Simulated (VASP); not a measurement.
Crystal: TePtSe.

```
CELL_PARAMETERS angstrom
3.90767 0.00000 0.00000
-1.95383 3.38414 0.00000
0.00000 0.00000 5.34241
ATOMIC_POSITIONS crystal
Pt 0.33333 0.66667 0.99249
Te 0.00000 0.00000 0.25261
Se 0.66667 0.33333 0.75490
```

The cell comes from a database or a generator and needn't be the stable form of this composition.

| Property | Result |
| --- | --- |
| Program | VASP 6.6.1 |
| Task | relaxation of cell and atoms |
| Functional | PBE |
| Potentials or basis | VASP PAW PBE potentials, release 64 (Pt, Te, Se) |
| Cutoff | 600 eV |
| k mesh | 8 × 8 × 5 |
| Occupations | fermi-dirac, width 0.05 eV |
| Spin | no spin polarisation |
| Hubbard terms | Pt d U = 6 eV |

At the start: pressure -1.2 GPa; volume 23.55 Å³/atom.

Q: Where does the relaxation end?

A: Over 11 steps the energy falls by 3.4 meV/atom and the volume is 22.66 Å³/atom (-3.8 %); space group P3m1 (No. 156, to 0.05 Å).

The path:
```csv
step,energy change (eV),largest force (eV/Å),pressure (GPa),volume (Å³)
1,0.0000,0.0968,-1.19,70.65
2,0.0006,0.2469,1.40,68.88
3,-0.0035,0.0840,0.03,69.79
4,-0.0046,0.0680,-0.03,69.66
5,-0.0063,0.1402,-0.08,69.26
6,-0.0073,0.1209,-0.10,69.11
7,-0.0093,0.0649,-0.10,68.65
8,-0.0082,0.1369,-0.02,67.72
9,-0.0097,0.0688,-0.05,68.33
10,-0.0102,0.0323,-0.04,68.15
11,-0.0103,0.0055,-0.01,67.97
```

Final structure:
```xyz
3
Lattice="3.9123 0.0000 0.0000 -1.9562 3.3882 0.0000 0.0000 0.0000 5.1278" Properties=species:S:1:pos:R:3 pbc="T T T"
Pt    0.0000    2.2588    5.0855
Te    0.0000    0.0000    1.3358
Se    1.9562    1.1294    3.8344
```

Caveat: U without spin polarisation on a metal has little footing.

Timing: the PBE+U cell relaxation behind this (3 atoms in its input) took 2.4 min of wall time on one MPI rank of Intel Xeon Platinum 8559C (Emerald Rapids). Launch command: `mpirun -np 1 vasp_std > vasp.out`. The host was shared with other jobs.
